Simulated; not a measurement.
A strain series on a 6-atom cell of YOF started from a crystallographic database with r2SCAN; the unstrained cell is the r2SCAN minimum. (Simulation; spin polarisation is off.)

Input of the unstrained run:
```yaml
crystal:
  lattice:
    - [1.8982953591, 1.0959813366, 6.3009801655]
    - [-1.8982953591, 1.0959813366, 6.3009801655]
    - [0.0, -2.1919626731, 6.3009801656]
  atoms:
    - { symbol: "Y", position: [0.241528772, 0.241528772, 0.241528772] }
    - { symbol: "Y", position: [0.758471228, 0.758471228, 0.758471228] }
    - { symbol: O, position: [0.1212626202, 0.1212626202, 0.1212626202] }
    - { symbol: O, position: [0.8787373798, 0.8787373798, 0.8787373798] }
    - { symbol: F, position: [0.369545931, 0.369545931, 0.369545931] }
    - { symbol: F, position: [0.630454069, 0.630454069, 0.630454069] }
kpoints:
  mp_grid: { grid: [8, 8, 8] }
  band_path:
    path:
      - [0.0, 0.0, 0.0]
      - [0.5, 0.5, 0.5]
      - [0.8131636615, 0.1868363385, 0.5]
      - [0.5, -0.1868363385, 0.1868363385]
      - [0.5, 0.0, 0.0]
      - [0.3434181693, -0.3434181693, 0.0]
      - [0.6565818307, 0.0, 0.3434181693]
      - [0.5, 0.0, 0.5]
      - [0.5, -0.1681527047, 0.1681527047]
      - [-0.041667, 0.286458, -0.375]
      - [-0.010417, 0.328125, -0.34375]
    npoints: 1
hamiltonian:
  xc: r2scan
scf:
  occupations: { method: fixed }
  n_extra_bands: 5
output:
  forces: true
  stress: true
  eigenvalues: true
```

Its main results, and the levels near the gap at the points of the path (eV from the Fermi energy, bands numbered from 0, names kept under strain):
```
Crystal: 6 atoms, lattice volume = 78.655 Å³
Basis set: ecut = 500 eV, 1943 PW (Γ), FFT grids on a1−a3, a2−a3, a3
Symmetry: 12 space group operations
Space group: R-3m (ITA 166)
k-points: 65 of 512
Free energy (F): -10490.427594 eV
Fermi energy:    7.883727 eV
--- Forces (eV/Å), atoms counted from 1 ---
  atom   1  Y       0.00000      0.00000    -0.00078
  atom   2  Y       0.00000      0.00000      0.00078
  atom   3  O       0.00000      0.00000      0.00062
  atom   4  O       0.00000      0.00000    -0.00062
  atom   5  F       0.00000      0.00000    -0.00050
  atom   6  F       0.00000      0.00000      0.00050
--- Stress (GPa, compression-positive) ---
        0.017019       0.000000       0.000000
        0.000000       0.017019       0.000000
        0.000000       0.000000       0.018562
  P = ⅓ Tr σ = 0.0175 GPa (0.175 kbar)
```
```tsv
point	band_21	band_22	band_23	band_24	band_25	band_26
Γ	-0.961	-0.961	-0.112	6.199	6.855	6.855
T	-1.112	-1.112	-0.459	6.832	6.847	6.847
H₂	-0.660	-0.597	0.019	5.541	7.201	7.467
H₀	-0.660	-0.597	0.019	5.541	7.201	7.467
L	-0.691	-0.301	-0.298	6.241	6.861	7.322
S₀	-0.639	-0.605	0.029	5.528	7.307	7.338
S₂	-0.639	-0.605	0.029	5.528	7.307	7.338
F	-0.504	-0.402	-0.287	6.032	7.196	7.392
(1/2,-0.168,0.168)	-0.634	-0.605	0.032	5.526	7.255	7.394
(-0.042,0.286,-3/8)	-0.636	-0.599	0.033	5.527	7.296	7.348
(-0.010,0.328,-0.344)	-0.637	-0.604	0.032	5.526	7.302	7.343
```

Biaxial -1.17 % in x and y, z held. The input changes in these blocks:
```yaml
crystal:
  lattice:
    - [1.8760853034, 1.0831583551, 6.3009801655]
    - [-1.8760853034, 1.0831583551, 6.3009801655]
    - [0.0, -2.1663167098, 6.3009801656]
  atoms:
    - { symbol: "Y", position: [0.2417519808, 0.2417519808, 0.2417519808] }
    - { symbol: "Y", position: [0.7582480192, 0.7582480192, 0.7582480192] }
    - { symbol: O, position: [0.1214220162, 0.1214220162, 0.1214220162] }
    - { symbol: O, position: [0.8785779838, 0.8785779838, 0.8785779838] }
    - { symbol: F, position: [0.3691993821, 0.3691993821, 0.3691993821] }
    - { symbol: F, position: [0.6308006179, 0.6308006179, 0.6308006179] }
kpoints:
  mp_grid: { grid: [8, 8, 8] }
  band_path:
    path:
      - [0.0, 0.0, 0.0]
      - [0.5, 0.5, 0.5]
      - [0.8131636615, 0.1868363385, 0.5]
      - [0.5, -0.1868363385, 0.1868363385]
      - [0.5, 0.0, 0.0]
      - [0.3434181693, -0.3434181693, 0.0]
      - [0.6565818307, 0.0, 0.3434181693]
      - [0.5, 0.0, 0.5]
      - [0.5, -0.1681527047, 0.1681527047]
      - [-0.036458, 0.291667, -0.369792]
      - [-0.015625, 0.322917, -0.348958]
    npoints: 1
```

```
Crystal: 6 atoms, lattice volume = 76.825 Å³
Basis set: ecut = 500 eV, 1925 PW (Γ), FFT grids on a1−a3, a2−a3, a3
Symmetry: 12 space group operations
Space group: R-3m (ITA 166)
k-points: 65 of 512
Free energy (F): -10490.403206 eV
Fermi energy:    8.188696 eV
--- Forces (eV/Å), atoms counted from 1 ---
  atom   1  Y       0.00000      0.00000      0.00123
  atom   2  Y       0.00000      0.00000    -0.00123
  atom   3  O       0.00000      0.00000    -0.00053
  atom   4  O       0.00000      0.00000      0.00053
  atom   5  F       0.00000      0.00000    -0.00133
  atom   6  F       0.00000      0.00000      0.00133
--- Stress (GPa, compression-positive) ---
        4.353398       0.000000       0.000000
        0.000000       4.353398       0.000000
        0.000000       0.000000       2.573710
  P = ⅓ Tr σ = 3.7602 GPa (37.602 kbar)
```
```tsv
point	band_21	band_22	band_23	band_24	band_25	band_26
Γ	-0.995	-0.995	-0.109	6.348	6.947	6.947
T	-1.152	-1.152	-0.453	6.941	6.941	6.983
H₂	-0.681	-0.612	0.020	5.621	7.283	7.559
H₀	-0.681	-0.612	0.020	5.621	7.283	7.559
L	-0.700	-0.306	-0.296	6.330	6.926	7.475
S₀	-0.656	-0.624	0.029	5.607	7.405	7.412
S₂	-0.656	-0.624	0.029	5.607	7.405	7.412
F	-0.522	-0.396	-0.295	6.116	7.356	7.456
(1/2,-0.168,0.168)	-0.652	-0.624	0.032	5.606	7.339	7.480
(-0.036,0.292,-0.370)	-0.654	-0.618	0.033	5.606	7.391	7.422
(-0.016,0.323,-0.349)	-0.655	-0.622	0.032	5.605	7.393	7.422
```

r2SCAN: the gap goes from 5.493 to 5.572 eV (+0.079 eV); the edges go from (-0.042, 0.286, -3/8) → (-0.010, 0.328, -0.344) to (-0.036, 0.292, -0.370) → (-0.016, 0.323, -0.349).

Uniaxial -2.74 % along z, other directions held. The input changes in these blocks:
```yaml
crystal:
  lattice:
    - [1.8982953591, 1.0959813366, 6.128333309]
    - [-1.8982953591, 1.0959813366, 6.128333309]
    - [0.0, -2.1919626731, 6.128333309]
  atoms:
    - { symbol: "Y", position: [0.2419811124, 0.2419811124, 0.2419811124] }
    - { symbol: "Y", position: [0.7580188876, 0.7580188876, 0.7580188876] }
    - { symbol: O, position: [0.1202011786, 0.1202011786, 0.1202011786] }
    - { symbol: O, position: [0.8797988214, 0.8797988214, 0.8797988214] }
    - { symbol: F, position: [0.3698991836, 0.3698991836, 0.3698991836] }
    - { symbol: F, position: [0.6301008164, 0.6301008164, 0.6301008164] }
kpoints:
  mp_grid: { grid: [8, 8, 8] }
  band_path:
    path:
      - [0.0, 0.0, 0.0]
      - [0.5, 0.5, 0.5]
      - [0.8131636615, 0.1868363385, 0.5]
      - [0.5, -0.1868363385, 0.1868363385]
      - [0.5, 0.0, 0.0]
      - [0.3434181693, -0.3434181693, 0.0]
      - [0.6565818307, 0.0, 0.3434181693]
      - [0.5, 0.0, 0.5]
      - [0.5, -0.1681527047, 0.1681527047]
      - [-0.026042, 0.302083, -0.359375]
      - [0.0, 0.338542, -0.338542]
    npoints: 1
```

```
Crystal: 6 atoms, lattice volume = 76.500 Å³
Basis set: ecut = 500 eV, 1913 PW (Γ), FFT grids on a1−a3, a2−a3, a3
Symmetry: 12 space group operations
Space group: R-3m (ITA 166)
k-points: 65 of 512
Free energy (F): -10490.384580 eV
Fermi energy:    8.277294 eV
--- Forces (eV/Å), atoms counted from 1 ---
  atom   1  Y       0.00000      0.00000      0.00039
  atom   2  Y       0.00000      0.00000    -0.00039
  atom   3  O       0.00000      0.00000      0.00028
  atom   4  O       0.00000      0.00000    -0.00028
  atom   5  F       0.00000      0.00000      0.00029
  atom   6  F       0.00000      0.00000    -0.00029
--- Stress (GPa, compression-positive) ---
        3.095295       0.000000       0.000000
        0.000000       3.095295       0.000000
        0.000000       0.000000       6.590484
  P = ⅓ Tr σ = 4.2604 GPa (42.604 kbar)
```
```tsv
point	band_21	band_22	band_23	band_24	band_25	band_26
Γ	-0.983	-0.983	-0.140	6.336	6.914	6.914
T	-1.150	-1.150	-0.518	6.907	6.907	6.915
H₂	-0.701	-0.647	0.022	5.540	7.300	7.603
H₀	-0.701	-0.647	0.022	5.540	7.300	7.603
L	-0.724	-0.335	-0.334	6.276	6.970	7.334
S₀	-0.690	-0.643	0.032	5.527	7.367	7.516
S₂	-0.690	-0.643	0.032	5.527	7.367	7.516
F	-0.519	-0.471	-0.313	6.062	7.164	7.582
(1/2,-0.168,0.168)	-0.683	-0.644	0.035	5.526	7.343	7.544
(-0.026,0.302,-0.359)	-0.683	-0.640	0.036	5.527	7.365	7.518
(0,0.339,-0.339)	-0.687	-0.643	0.035	5.525	7.367	7.516
```

r2SCAN: the gap goes from 5.493 to 5.489 eV (-0.004 eV); the edges go from (-0.042, 0.286, -3/8) → (-0.010, 0.328, -0.344) to (-0.026, 0.302, -0.359) → Γ–S₀ (0.99).

Another run changes these blocks:
```yaml
crystal:
  lattice:
    - [1.8853079803, 1.0734865366, 6.3009801655]
    - [-1.9112827379, 1.1184761366, 6.3009801655]
    - [0.0259747577, -2.1919626731, 6.3009801656]
  atoms:
    - { symbol: "Y", position: [0.2403234437, 0.242726608, 0.2415094609] }
    - { symbol: "Y", position: [0.7596765563, 0.757273392, 0.7584905391] }
    - { symbol: O, position: [0.1189698714, 0.1234955819, 0.1213671107] }
    - { symbol: O, position: [0.8810301286, 0.8765044181, 0.8786328893] }
    - { symbol: F, position: [0.3708025904, 0.3683537007, 0.3693964901] }
    - { symbol: F, position: [0.6291974096, 0.6316462993, 0.6306035099] }
kpoints:
  mp_grid: { grid: [8, 8, 8] }
  band_path:
    path:
      - [0.0, 0.0, 0.0]
      - [0.5, 0.5, 0.5]
      - [0.8131636615, 0.1868363385, 0.5]
      - [0.5, -0.1868363385, 0.1868363385]
      - [0.5, 0.0, 0.0]
      - [0.3434181693, -0.3434181693, 0.0]
      - [0.6565818307, 0.0, 0.3434181693]
      - [0.5, 0.0, 0.5]
      - [0.5, -0.1681527047, 0.1681527047]
      - [0.052083, 0.385417, -0.28125]
      - [-0.005208, 0.328125, -0.333333]
    npoints: 1
```

```
Crystal: 6 atoms, lattice volume = 78.644 Å³
Basis set: ecut = 500 eV, 1953 PW (Γ), FFT grids on a1−a3, −a1+a2, a1
Symmetry: 2 space group operations
Space group: P-1 (ITA 2)
k-points: 260 of 512
Free energy (F): -10490.418025 eV
Fermi energy:    7.891485 eV
--- Forces (eV/Å), atoms counted from 1 ---
  atom   1  Y       0.00002      0.00004    -0.00007
  atom   2  Y     -0.00002    -0.00004      0.00007
  atom   3  O       0.00007      0.00001    -0.00019
  atom   4  O     -0.00007    -0.00001      0.00019
  atom   5  F       0.00002      0.00003    -0.00005
  atom   6  F     -0.00002    -0.00003      0.00005
--- Stress (GPa, compression-positive) ---
        0.056002       1.643208       0.617319
        1.643208       0.059523      -0.010815
        0.617319      -0.010815       0.054779
  P = ⅓ Tr σ = 0.0568 GPa (0.568 kbar)
```
```tsv
point	band_21	band_22	band_23	band_24	band_25	band_26
Γ	-0.990	-0.944	-0.116	6.177	6.797	6.919
T	-1.140	-1.096	-0.464	6.726	6.838	6.943
H₂	-0.673	-0.597	0.014	5.535	7.197	7.459
H₀	-0.680	-0.594	0.006	5.527	7.235	7.418
L	-0.656	-0.342	-0.286	6.244	6.876	7.324
S₀	-0.651	-0.607	0.023	5.522	7.270	7.364
S₂	-0.637	-0.626	0.017	5.519	7.292	7.344
F	-0.558	-0.385	-0.303	6.018	7.180	7.365
(1/2,-0.168,0.168)	-0.639	-0.618	0.022	5.522	7.287	7.357
(0.052,0.385,-0.281)	-0.658	-0.591	0.032	5.517	7.256	7.371
(-0.005,0.328,-1/3)	-0.657	-0.590	0.031	5.516	7.293	7.333
```

**Question.** Which strain is this, and what did it do?

**Answer.** Xy shear, engineering strain (angle) -2.37 %, atoms relaxed again. r2SCAN: the gap goes from 5.493 to 5.484 eV (-0.009 eV); the edges go from (-0.042, 0.286, -3/8) → (-0.010, 0.328, -0.344) to (0.052, 0.385, -0.281) → (-0.005, 0.328, -1/3).

Time and hardware: 4 timed runs behind this (r2SCAN single point; inputs of 6 atoms) took 6.5 to 21 s of wall time each, on 4 threads of Intel Xeon at 2.7 GHz. Launch command: `dft run input.yaml --threads 4 --pin off --max-ram 4608MiB --backend cpu --events-out ev --progress --plain --runs-dir out`. The hosts were shared, and the program was a development build.
